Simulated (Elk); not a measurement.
Where the states of MnAu lie

Space group Pm-3m (No. 221). a = 3.208 Å, b = 3.208 Å, c = 3.208 Å, α = 90.00°, β = 90.00°, γ = 90.00°
```tsv
atom	site	symmetry	x	y	z
Mn	1b	m-3m	0.5000	0.5000	0.5000
Au	1a	m-3m	0.0000	0.0000	0.0000
```

The runs use the primitive cell with vectors (3.208, 0.000, 0.000), (0.000, 3.208, 0.000), (0.000, 0.000, 3.208) Å, to which the k mesh refers.

The cell is the one relaxed in the Materials Project (mp-12674), not relaxed further here; entries there can be hypothetical.

Runs of this kind can end on a higher state of the open shell or of the magnetic order, so this needn't be the ground state of the method.

No spin–orbit coupling, which matters for the heavy atoms here.

Method: Elk 11.2.3 with local patches, DFT, PBE, all-electron APW+lo, Dirac cores, scalar-relativistic bands.

The runs use a Γ-centred 9×9×9 k mesh, Fermi–Dirac smearing of 0.0816 eV, R·Kmax = 8 on the mean sphere radius, lmax = 10, spin-polarised from start moments Mn1 up, ending with a cell moment of 4.14 μB; no run of a second program bears this one out, and levels, gaps and moments can depend on Elk's basis and start.

States per eV and cell, averaged over 0.4 eV, from -9.4 to 5.9 eV, with energies (bin centres) from the Fermi level; empty bins are left out. The partial columns, the largest 4 alone, are parts inside the muffin-tin spheres by angular momentum, or the part between the spheres (interstitial), summed over atoms of an element and both spins.

```json
{"E (eV)": "-9.3", "spin-up": "0.01", "spin-down": "0.00", "Au d": "0.00", "Mn d": "0.00", "interstitial": "0.00", "Au s": "0.00"}
{"E (eV)": "-8.9", "spin-up": "0.05", "spin-down": "0.01", "Au d": "0.00", "Mn d": "0.00", "interstitial": "0.03", "Au s": "0.02"}
{"E (eV)": "-8.5", "spin-up": "0.08", "spin-down": "0.05", "Au d": "0.00", "Mn d": "0.00", "interstitial": "0.06", "Au s": "0.04"}
{"E (eV)": "-8.1", "spin-up": "0.11", "spin-down": "0.08", "Au d": "0.00", "Mn d": "0.00", "interstitial": "0.09", "Au s": "0.07"}
{"E (eV)": "-7.7", "spin-up": "0.15", "spin-down": "0.11", "Au d": "0.01", "Mn d": "0.00", "interstitial": "0.12", "Au s": "0.09"}
{"E (eV)": "-7.4", "spin-up": "0.21", "spin-down": "0.16", "Au d": "0.03", "Mn d": "0.00", "interstitial": "0.16", "Au s": "0.11"}
{"E (eV)": "-7.0", "spin-up": "0.35", "spin-down": "0.23", "Au d": "0.10", "Mn d": "0.02", "interstitial": "0.24", "Au s": "0.15"}
{"E (eV)": "-6.6", "spin-up": "0.81", "spin-down": "0.38", "Au d": "0.41", "Mn d": "0.06", "interstitial": "0.40", "Au s": "0.21"}
{"E (eV)": "-6.2", "spin-up": "1.22", "spin-down": "0.83", "Au d": "1.05", "Mn d": "0.14", "interstitial": "0.54", "Au s": "0.18"}
{"E (eV)": "-5.8", "spin-up": "1.79", "spin-down": "1.46", "Au d": "2.06", "Mn d": "0.25", "interstitial": "0.68", "Au s": "0.12"}
{"E (eV)": "-5.4", "spin-up": "2.37", "spin-down": "1.98", "Au d": "3.01", "Mn d": "0.34", "interstitial": "0.77", "Au s": "0.08"}
{"E (eV)": "-5.0", "spin-up": "2.26", "spin-down": "2.19", "Au d": "3.25", "Mn d": "0.37", "interstitial": "0.65", "Au s": "0.05"}
{"E (eV)": "-4.7", "spin-up": "2.19", "spin-down": "2.31", "Au d": "3.43", "Mn d": "0.40", "interstitial": "0.53", "Au s": "0.05"}
{"E (eV)": "-4.3", "spin-up": "1.84", "spin-down": "2.28", "Au d": "3.14", "Mn d": "0.33", "interstitial": "0.47", "Au s": "0.06"}
{"E (eV)": "-3.9", "spin-up": "1.07", "spin-down": "1.51", "Au d": "1.75", "Mn d": "0.29", "interstitial": "0.35", "Au s": "0.06"}
{"E (eV)": "-3.5", "spin-up": "0.73", "spin-down": "0.64", "Au d": "0.68", "Mn d": "0.28", "interstitial": "0.25", "Au s": "0.05"}
{"E (eV)": "-3.1", "spin-up": "0.69", "spin-down": "0.48", "Au d": "0.49", "Mn d": "0.38", "interstitial": "0.18", "Au s": "0.05"}
{"E (eV)": "-2.7", "spin-up": "3.03", "spin-down": "0.36", "Au d": "0.85", "Mn d": "2.03", "interstitial": "0.34", "Au s": "0.07"}
{"E (eV)": "-2.3", "spin-up": "4.13", "spin-down": "0.30", "Au d": "0.84", "Mn d": "3.02", "interstitial": "0.38", "Au s": "0.07"}
{"E (eV)": "-2.0", "spin-up": "2.71", "spin-down": "0.22", "Au d": "0.46", "Mn d": "2.10", "interstitial": "0.23", "Au s": "0.06"}
{"E (eV)": "-1.6", "spin-up": "1.48", "spin-down": "0.21", "Au d": "0.35", "Mn d": "1.10", "interstitial": "0.14", "Au s": "0.04"}
{"E (eV)": "-1.2", "spin-up": "0.47", "spin-down": "0.38", "Au d": "0.19", "Mn d": "0.38", "interstitial": "0.15", "Au s": "0.03"}
{"E (eV)": "-0.8", "spin-up": "0.32", "spin-down": "0.76", "Au d": "0.17", "Mn d": "0.41", "interstitial": "0.28", "Au s": "0.04"}
{"E (eV)": "-0.4", "spin-up": "0.33", "spin-down": "0.70", "Au d": "0.15", "Mn d": "0.40", "interstitial": "0.27", "Au s": "0.04"}
{"E (eV)": "0.0", "spin-up": "0.36", "spin-down": "0.83", "Au d": "0.16", "Mn d": "0.54", "interstitial": "0.28", "Au s": "0.04"}
{"E (eV)": "0.4", "spin-up": "0.34", "spin-down": "1.57", "Au d": "0.19", "Mn d": "1.11", "interstitial": "0.39", "Au s": "0.03"}
{"E (eV)": "0.7", "spin-up": "0.31", "spin-down": "2.11", "Au d": "0.18", "Mn d": "1.65", "interstitial": "0.40", "Au s": "0.03"}
{"E (eV)": "1.1", "spin-up": "0.28", "spin-down": "1.85", "Au d": "0.13", "Mn d": "1.56", "interstitial": "0.30", "Au s": "0.02"}
{"E (eV)": "1.5", "spin-up": "0.27", "spin-down": "2.06", "Au d": "0.16", "Mn d": "1.80", "interstitial": "0.25", "Au s": "0.02"}
{"E (eV)": "1.9", "spin-up": "0.24", "spin-down": "1.73", "Au d": "0.14", "Mn d": "1.52", "interstitial": "0.20", "Au s": "0.02"}
{"E (eV)": "2.3", "spin-up": "0.21", "spin-down": "0.69", "Au d": "0.06", "Mn d": "0.59", "interstitial": "0.14", "Au s": "0.02"}
{"E (eV)": "2.7", "spin-up": "0.20", "spin-down": "0.72", "Au d": "0.06", "Mn d": "0.55", "interstitial": "0.16", "Au s": "0.03"}
{"E (eV)": "3.1", "spin-up": "0.23", "spin-down": "0.54", "Au d": "0.06", "Mn d": "0.38", "interstitial": "0.16", "Au s": "0.06"}
{"E (eV)": "3.4", "spin-up": "0.24", "spin-down": "0.44", "Au d": "0.05", "Mn d": "0.27", "interstitial": "0.16", "Au s": "0.08"}
{"E (eV)": "3.8", "spin-up": "0.28", "spin-down": "0.30", "Au d": "0.05", "Mn d": "0.18", "interstitial": "0.15", "Au s": "0.08"}
{"E (eV)": "4.2", "spin-up": "0.31", "spin-down": "0.25", "Au d": "0.05", "Mn d": "0.13", "interstitial": "0.16", "Au s": "0.09"}
{"E (eV)": "4.6", "spin-up": "0.37", "spin-down": "0.29", "Au d": "0.05", "Mn d": "0.14", "interstitial": "0.19", "Au s": "0.12"}
{"E (eV)": "5.0", "spin-up": "0.36", "spin-down": "0.31", "Au d": "0.05", "Mn d": "0.14", "interstitial": "0.20", "Au s": "0.12"}
{"E (eV)": "5.4", "spin-up": "0.38", "spin-down": "0.41", "Au d": "0.07", "Mn d": "0.16", "interstitial": "0.24", "Au s": "0.12"}
{"E (eV)": "5.8", "spin-up": "0.44", "spin-down": "0.40", "Au d": "0.08", "Mn d": "0.13", "interstitial": "0.27", "Au s": "0.11"}
```

Q: Which of the resolved shells contributes most within 0.3 eV of the Fermi level?

A: Mn d, with 50 % of all states there; Au d follows with 12 %.

Q: Where is the centre of the filled Au d states between -15 eV and the top of the filled states?

A: -4.50 eV from the Fermi level.

Run time: the Elk run behind this (2 atoms in its input) took 2.4 min on one thread (processor not recorded).
